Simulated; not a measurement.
Band structure of ZnNi

```xyz
2
Lattice="2.9083 0.0000 0.0000 0.0000 2.9083 0.0000 0.0000 0.0000 2.9083" Properties=species:S:1:pos:R:3 pbc="T T T"
Zn    1.4542    1.4542    1.4542
Ni    0.0000    0.0000    0.0000
```

Atoms are numbered in the order listed.

The conventional cell has a = 2.908 Å, b = 2.908 Å, c = 2.908 Å, α = 90.00°, β = 90.00°, γ = 90.00°. Zn (atom 1) is surrounded by 8 Ni at 2.52 Å. Ni (atom 2) has 8 Zn at 2.52 Å as nearest neighbours.

The cell comes from COD entry 1523806, which wasn't checked; take it as a given geometry. It is an old determination, and later ones may differ.

Method: DFT, PBE, all-electron LAPW, scalar-relativistic.

Settings: a Γ-centred 13×13×13 k mesh, Fermi–Dirac smearing of 0.08 eV, basis error target 0.25 meV/atom, spin-polarised from start moments Ni2 1.5 μB (the moments died away, and the run ended non-magnetic).

Points in fractions of the reciprocal vectors of this cell: Γ (0, 0, 0), X (0, 0.5, 0), M (0.5, 0.5, 0), R (0.5, 0.5, 0.5). The path joins them by straight lines in the order Γ–X–M–Γ–R–X–R–M; legs that retrace an earlier one aren't tabulated. Energies are in eV from the Fermi level.

(1) List the levels at M between -5 and 5 eV.

(2) List the levels at R between -5 and 5 eV.

(3) List the levels at X between -5 and 5 eV.

(4) What is the band gap?

Results:

(1) -3.70, -1.87, -1.33 (×2), -1.13 (×2), -0.58, 3.32, 3.66.

(2) -3.10 (×3), -0.55 (×2), 4.56.

(3) -4.65, -2.20, -1.63 (×2), -0.96, -0.14.

(4) none: bands cross the Fermi level, a metal.

Cost: the run behind this (2 atoms in its input) needed 78 s of wall time on one thread (processor not recorded). The program was a development build.
